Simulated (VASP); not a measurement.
# SiO2 (Cristobalite) (P4_12_12) in VASP: notebook

Runs on SiO2 (Cristobalite). Level: LDA. Tasks: single point.

All numbers are computed with VASP 6.6.1; they aren't measurements. Logs are shortened: lines on timing, memory, paths and dates and some standing lists are left out, and cuts for length are marked.

### 1 The undisturbed crystal

Symmetry: P4_12_12, No. 92, tetragonal system. Conventional cell: a = 4.982 Å, b = 4.982 Å, c = 6.963 Å, α = 90.00°, β = 90.00°, γ = 90.00°. Si (site symmetry 2) is surrounded by 4 O at 1.60 to 1.61 Å. O (site symmetry 1) is surrounded by 2 Si at 1.60 to 1.61 Å.

### 2 Single point, LDA

INCAR reads:

```
PREC = Low
ENCUT = 520
EDIFF = 1E-7
ISMEAR = 0
SIGMA = 0.05
LREAL = F
LASPH = T
NELM = 100
ALGO = Normal
ISIF = 2
LWAVE = F
LCHARG = F
NBANDS = 44
ADDGRID = F
```

KPOINTS reads:

```
regular mesh
0
Gamma
  6 6 4
```

POSCAR reads:

```
SiO2
1.0
    4.9820000000      0.0000000000      0.0000000000
    0.0000000000      4.9820000000      0.0000000000
    0.0000000000      0.0000000000      6.9630000000
Si O
4 8
Direct
    0.8162370000      0.1987920000      0.7572000000
    0.7005220000      0.7109030000      0.5028880000
    0.2071490000      0.8124350000      0.2540460000
    0.2793880000      0.3013810000      0.0012930000
    0.1062280000      0.2356920000      0.8285720000
    0.2457680000      0.6138920000      0.0467340000
    0.9023310000      0.7890350000      0.3380620000
    0.7338070000      0.3990410000      0.5768160000
    0.6104800000      0.2399460000      0.9270160000
    0.7397700000      0.8992420000      0.6859670000
    0.3953390000      0.7429820000      0.4416650000
    0.2330260000      0.0997750000      0.1726810000
```

Potentials or basis: VASP PAW LDA potentials, release 64 (Si, O).

The run is started by

```
> cat potpaw_LDA.64/Si/POTCAR potpaw_LDA.64/O/POTCAR > POTCAR
> mpirun -np 1 vasp_std > vasp.out
```

OUTCAR:

```text
PREC = Low
   ENCUT = 520
   EDIFF = 1E-7
   ISMEAR = 0
   LREAL = F
   LASPH = T
   NELM = 100
   ISIF = 2

 Found     76 irreducible k-points:

 Following reciprocal coordinates:
            Coordinates               Weight
  0.000000  0.000000  0.000000      1.000000
  0.166667  0.000000  0.000000      2.000000
  0.000000  0.166667  0.000000      2.000000
  0.333333  0.000000  0.000000      2.000000
  0.000000  0.333333  0.000000      2.000000
  0.500000  0.000000  0.000000      1.000000
   k-points           NKPTS =     76   k-points in BZ     NKDIM =     76   number of bands    NBANDS=     44
   number of dos      NEDOS =    301   number of ions     NIONS =     12
   total plane-waves  NPLWV =  31360
   dimension x,y,z NGX =    28 NGY =   28 NGZ =   40
   dimension x,y,z NGXF=    30 NGYF=   30 NGZF=   42
   ions per type =               4   8
   NGX,Y,Z   is equivalent  to a cutoff of   9.34,  9.34,  9.55 a.u.
   NGXF,Y,Z  is equivalent  to a cutoff of  10.01, 10.01, 10.03 a.u.
 SYSTEM =  unknown system
   PREC   = low       normal or accurate (medium, high low for compatibility)
   ISTART =      0    job   : 0-new  1-cont  2-samecut
   ICHARG =      2    charge: 1-file 2-atom 10-const
   ISPIN  =      1    spin polarized calculation?
   LNONCOLLINEAR =      F non collinear calculations
   LSORBIT =      F    spin-orbit coupling
   LASPH  =      T    aspherical Exc in radial PAW
   ENCUT  =  520.0 eV  38.22 Ry    6.18 a.u.   9.26  9.26 12.95*2*pi/ulx,y,z
   NELM   =    100;   NELMIN=  2; NELMDL= -5     # of ELM steps
   EDIFF  = 0.1E-06   stopping-criterion for ELM
   LREAL  =      F    real-space projection
   EDIFFG = 0.1E-05   stopping-criterion for IOM
   NSW    =      0    number of steps for IOM
   IBRION =     -1    ionic relax: 0-MD 1-quasi-New 2-CG
   NFREE  =      0    steps in history (QN), initial steepest desc. (CG)
   ISIF   =      2    stress and relaxation
   ISYM   =      2    0-nonsym 1-usesym 2-fastsym
   POTIM  = 0.5000    time-step for ionic-motion
   TEBEG  =    0.0;   TEEND  =   0.0 temperature during run
   PSTRESS=    0.0 pullay stress
   NELECT =      64.0000    total number of electrons
   NUPDOWN=      -1.0000    fix difference up-down
   EMIN   =  10.00;   EMAX   =-10.00  energy-range for DOS
   EFERMI =   0.00;   METHOD = LEGACY
   ISMEAR =     0;   SIGMA  =   0.05  broadening in eV -4-tet -1-fermi 0-gaus
   EFERMI_NEDOS =   21; number of points for ismear=-14 and -15
   IALGO  =     38    algorithm
   IMIX   =      4    mixing-type and parameters
     AMIX     =   0.40;   BMIX     =  1.00
     AMIX_MAG =   1.60;   BMIX_MAG =  1.00
  volume/ion in A,a.u.               =      14.40        97.19
  Fermi-wavevector in a.u.,A,eV,Ry     =   1.175620  2.221599 18.804365  1.382082
  Thomas-Fermi vector in A             =   2.311997
   LORBIT       =      0    0 simple, 1 ext, 2 COOP (PROOUT), +10 PAW based schemes
   GGA     = CA    functional components
   LHFCALC =     F    Hartree Fock is set to
   AEXX    =    0.0000 exact exchange contribution
   IVDW    =     0    specifies the selected vdW correction
   LEPSILON=     F    determine dielectric tensor
   LRPA    =     F    only Hartree local field effects (RPA)
 non-spin polarized calculation
 Gauss-broadening in eV      SIGMA  =   0.05
  energy-cutoff  :      520.00
  volume of cell :      172.82
 maximum number of plane-waves:      4690
   NGX = 19   NGY = 19   NGZ = 25

 number of electron      64.0002795 magnetization

 Free energy of the ion-electron system (eV)
  ---------------------------------------------------
  ext. energy  EPLUGINS =         0.00000000
  ---------------------------------------------------
  free energy    TOTEN  =      -102.37206153 eV

  energy without entropy =     -102.37206153  energy(sigma->0) =     -102.37206153

 E-fermi :   0.3741     XC(G=0):  -8.9665

 val. band max:        0.1113537914   @ k =   0.0000   0.0000   0.0000
 cond. band min:       5.1177097734   @ k =   0.0000   0.0000   0.0000
 fundamental gap:      5.0063559821
 Fermi energy:         0.3740654253

 k-point     1 :       0.0000    0.0000    0.0000
  band No.  band energies     occupation
      1     -19.6792      2.00000
      2     -18.8965      2.00000
      3     -18.5644      2.00000
      4     -17.5129      2.00000
      5     -17.4241      2.00000
      6     -17.2525      2.00000
[... 36 lines left out ...]
     43      10.8335      0.00000
     44      11.1656      0.00000

 k-point     2 :       0.1667    0.0000    0.0000
  band No.  band energies     occupation
      1     -19.6374      2.00000
      2     -18.8648      2.00000
      3     -18.5718      2.00000
      4     -17.6190      2.00000
      5     -17.4161      2.00000
      6     -17.2504      2.00000
[... 36 lines left out ...]
     43      10.8947      0.00000
     44      11.2409      0.00000

 k-point     3 :       0.0000    0.1667    0.0000
  band No.  band energies     occupation
      1     -19.6362      2.00000
      2     -18.9297      2.00000
      3     -18.5240      2.00000
      4     -17.5121      2.00000
      5     -17.4224      2.00000
      6     -17.2871      2.00000
[... 36 lines left out ...]
     43      10.9428      0.00000
     44      11.0688      0.00000

 k-point     4 :       0.3333    0.0000    0.0000
  band No.  band energies     occupation
      1     -19.5398      2.00000
      2     -18.8357      2.00000
      3     -18.5431      2.00000
      4     -17.8014      2.00000
      5     -17.4649      2.00000
      6     -17.2379      2.00000
[... 36 lines left out ...]
     43      10.6906      0.00000
     44      10.9452      0.00000

 k-point     5 :       0.0000    0.3333    0.0000
  band No.  band energies     occupation
      1     -19.5304      2.00000
      2     -19.0147      2.00000
      3     -18.4368      2.00000
      4     -17.5147      2.00000
      5     -17.4165      2.00000
      6     -17.3460      2.00000
[... 36 lines left out ...]
     43      10.6570      0.00000
     44      11.0940      0.00000

 k-point     6 :       0.5000    0.0000    0.0000
  band No.  band energies     occupation
      1     -19.4803      2.00000
      2     -18.8528      2.00000
      3     -18.4848      2.00000
      4     -17.9089      2.00000
      5     -17.4981      2.00000
      6     -17.2314      2.00000
[... 36 lines left out ...]
     43      10.7094      0.00000
     44      10.7384      0.00000

 [... further k-points ...]
[... 5 lines left out ...]
  --------------------------------------------------------------------------------------
  -------------------------------------------------------------------------------------
  Total        2.4480297      1.1321069      1.8235369      3.4834821     -0.1457927      4.1948896
  in kB       22.6946463     10.4952840     16.9052379     32.2938868     -1.3515826     38.8890446
  external PRESSURE =      16.6983894 kB  Pullay stress =       0.0000000 kB

 VOLUME and BASIS-vectors are now :
 -----------------------------------------------------------------------------
  energy-cutoff  :      520.00
  volume of cell :      172.82
      direct lattice vectors                 reciprocal lattice vectors
     4.982000000  0.000000000  0.000000000     0.200722601  0.000000000  0.000000000
     0.000000000  4.982000000  0.000000000     0.000000000  0.200722601  0.000000000
     0.000000000  0.000000000  6.963000000     0.000000000  0.000000000  0.143616257

 POSITION                                       TOTAL-FORCE (eV/Angst)
 -----------------------------------------------------------------------------------
      4.06649      0.99038      5.27238        -4.106756      0.007435     -2.363381
      3.49000      3.54172      3.50161         0.473965     -1.672921      2.115767
      1.03202      4.04755      1.76892        -0.629128     -3.381477     -0.186326
      1.39191      1.50148      0.00900         5.930074      0.679926      0.414883
      0.52923      1.17422      5.76935         0.050808     -0.725727     -2.357898
      1.22442      3.05841      0.32541        -0.232118      1.513756      3.308732
      4.49541      3.93097      2.35393         1.160029     -0.090012     -1.507602
      3.65583      1.98802      4.01637         0.746915      0.287661      0.060719
      3.04141      1.19541      6.45481        -3.037021      1.198042      2.301896
      3.68553      4.48002      4.77639         0.966867      0.233197      0.110674
      1.96958      3.70154      3.07531        -1.572059      0.287635     -2.303690
      1.16094      0.49708      1.20238         0.248425      1.662485      0.406228
 -----------------------------------------------------------------------------------
    total drift:                               -0.087368     -0.031529     -0.014131

  FREE ENERGIE OF THE ION-ELECTRON SYSTEM (eV)
  ---------------------------------------------------
  free  energy   TOTEN  =      -102.3720615282 eV

  energy  without entropy=     -102.3720615282  energy(sigma->0) =     -102.37206153
```

It took 2.8 min on 1 thread of Intel Xeon 6975P-C (Granite Rapids), shared host; peak memory 0.42 GiB.

These settings aren't checked as converged: the numbers below hold their error.

What came out:

```
Free energy            : -102.3721 eV
Pressure               : 1.7 GPa
Largest force          : 5.983 eV/Å
Band gap on the k mesh : 5.01 eV, direct
```

Caveat: the cell was measured hot, at 340 K.

### 3 Single point, LDA

INCAR, as its differences from that of step 2:

```diff
@@ -1,2 +1,2 @@
-PREC = Low
+PREC = Accurate
 ENCUT = 520
@@ -5,3 +5,3 @@
 SIGMA = 0.05
-LREAL = F
+LREAL = Auto
 LASPH = T
```

KPOINTS is that of step 2.

POSCAR is that of step 2.

Potentials or basis: VASP PAW LDA potentials, release 64 (Si, O).

The run is started by

```
> cat potpaw_LDA.64/Si/POTCAR potpaw_LDA.64/O/POTCAR > POTCAR
> mpirun -np 1 vasp_std > vasp.out
```

Run time: 6.7 min. Hardware: 1 thread of Intel Xeon 6975P-C (Granite Rapids), shared host; peak memory 0.45 GiB.

The run converged, but some of its settings lie outside the range that counts as converged, so its numbers aren't taken as properties of the crystal.

What came out:

| Quantity | Value |
| --- | --- |
| Free energy | -102.3635 eV |
| Pressure | 1.6 GPa |
| Largest force | 5.978 eV/Å |
| Band gap on the k mesh | 5.01 eV, direct |

Caveat: the cell was measured hot, at 340 K.
